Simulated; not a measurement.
## Ti: the effect of functional

Crystal: Ti.

```
Ti
1.0
     0.00000    1.98856    1.98856
     1.98856    0.00000    1.98856
     1.98856    1.98856    0.00000
Ti
1
Cartesian
  0.0000 0.0000 0.0000
```

This isn't the form of Ti at room conditions, which is hcp.

The cell isn't the ideal one: volume scaled by 0.94.

Alike in all runs:

```yaml
Program: an electronic-structure code
Task: single point
Potentials_or_basis: all-electron LAPW, scalar-relativistic
Basis_error_allowed: 0.001 eV/atom
k_mesh: 11 × 11 × 11
Occupations: fermi-dirac, width 0.05 eV
Spin: no spin polarisation
```

```tsv
functional	cutoff	pressure (GPa)
LDA	234 eV (chosen from the basis error)	2.1
PBEsol	234 eV (chosen from the basis error)	7.2
r2SCAN	235 eV (chosen from the basis error)	?
```

Question: What does the run with functional r2SCAN give?

Answer: Pressure 12.6 GPa.

Wall times: PBEsol single point, 2.3 s; LDA single point, 2.3 s; r2SCAN single point, 3.1 s. They ran on one thread of AMD EPYC 7R13 (Zen 3). This isn't a like-for-like benchmark. The hosts were shared, so the times are rough. The program was a development build.
